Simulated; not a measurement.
# KCo2S2: magnetic states

An exercise on one series of results from a longer session: the logs are not shown, and one member is left open.

Program: an electronic-structure code. Level of theory: DFT PBE, scalar-relativistic, plane waves, PAW. These are calculated values, not measurements.

1 further run of the same task is left out (it didn't finish). Runs told in other sessions of the task aren't counted.

### The structure to begin with

The structure is tetragonal, space group I4/mmm (No. 139). The conventional cell has a = 3.673 Å, b = 3.673 Å, c = 13.655 Å, α = 90.00°, β = 90.00°, γ = 90.00°. K (site symmetry 4/mmm) is surrounded by 8 S at 3.27 Å and 4 K at 3.67 Å. Co (site symmetry -4m2) has 4 S at 2.33 Å and 4 Co at 2.60 Å in its first shell of neighbours. S (site symmetry 4mm) has 4 Co at 2.33 Å and 4 K at 3.27 Å in its first shell of neighbours.

Coordinates:

```xyz
5
Lattice="-1.8367 1.8367 6.8277 1.8367 -1.8367 6.8277 1.8367 1.8367 -6.8277" Properties=species:S:1:pos:R:3 pbc="T T T"
K     0.0000    0.0000    0.0000
Co    1.8367    0.0000    3.4139
Co    0.0000    1.8367    3.4139
S     0.0000    0.0000    8.8114
S     0.0000    0.0000    4.8440
```

The structure comes from the Materials Project (structure only); it is used as listed.

Set-up of the first run:

input.yaml

```yaml
crystal:
  lattice:
    - [-1.8366993033, 1.8366993033, 6.8277006945]
    - [1.8366993033, -1.8366993033, 6.8277006945]
    - [1.8366993033, 1.8366993033, -6.8277006945]
  atoms:
    - { symbol: K, position: [0.0, 0.0, 0.0] }
    - { symbol: Co, position: [0.25, 0.75, 0.5], spin: 3.0 }
    - { symbol: Co, position: [0.75, 0.25, 0.5], spin: 3.0 }
    - { symbol: S, position: [0.64527043, 0.64527043, 0.0] }
    - { symbol: S, position: [0.35472957, 0.35472957, 0.0] }
basis:
  ecutwfc: 420
kpoints:
  mp_grid: { grid: [8, 8, 8] }
hamiltonian:
  xc: pbe
scf:
  occupations: { method: gaussian, width: 0.1 }
output:
  forces: true
  stress: true
  eigenvalues: true
  populations: true
magnetization:
  spin_polarized: true
```

Command:

```console
dft run input.yaml --threads 1 --pin off --max-ram 2560MiB --backend cpu --events-out ev --progress --plain --runs-dir out
```

Among the steps run: Probe: one point at the start; Base run on a denser mesh; Start: no spin polarisation; Magnetic start: ferromagnetic; Start: large parallel starting moments; Start: antiferromagnetic in the cell, signs +-; Magnetic start: small parallel starting moments.

One of the session's tables, all rows but one given; the rest of the session is left out.

It belongs to the step «Which state is lowest». 

```
                                  start  energy above the lowest (meV/atom)  pressure (GPa)
                          ferromagnetic                                0.00            -1.1
        large parallel starting moments                                0.00            -1.1
        small parallel starting moments                                0.00            -1.1
antiferromagnetic in the cell, signs +-                                   ?               ?
                                no spin                                41.8            -7.2
```

Q: Estimate the row for antiferromagnetic in the cell, signs +- from the others.

**Answer.** energy above the lowest (meV/atom): 39.8; pressure (GPa): -6.3. In the column «energy above the lowest (meV/atom)» it lies between small parallel starting moments (0.00) and no spin (41.8).

To keep in mind: Only these starts were tried, so a lower state is not ruled out.

Run times: 7 of the runs behind this (PBE single point; inputs of 5 atoms) needed 30 s to 4.3 min of wall time each (median 2.2 min), on one thread of Intel Xeon at 2.6 GHz (Ice Lake). The hosts were shared, and the program was a development build.
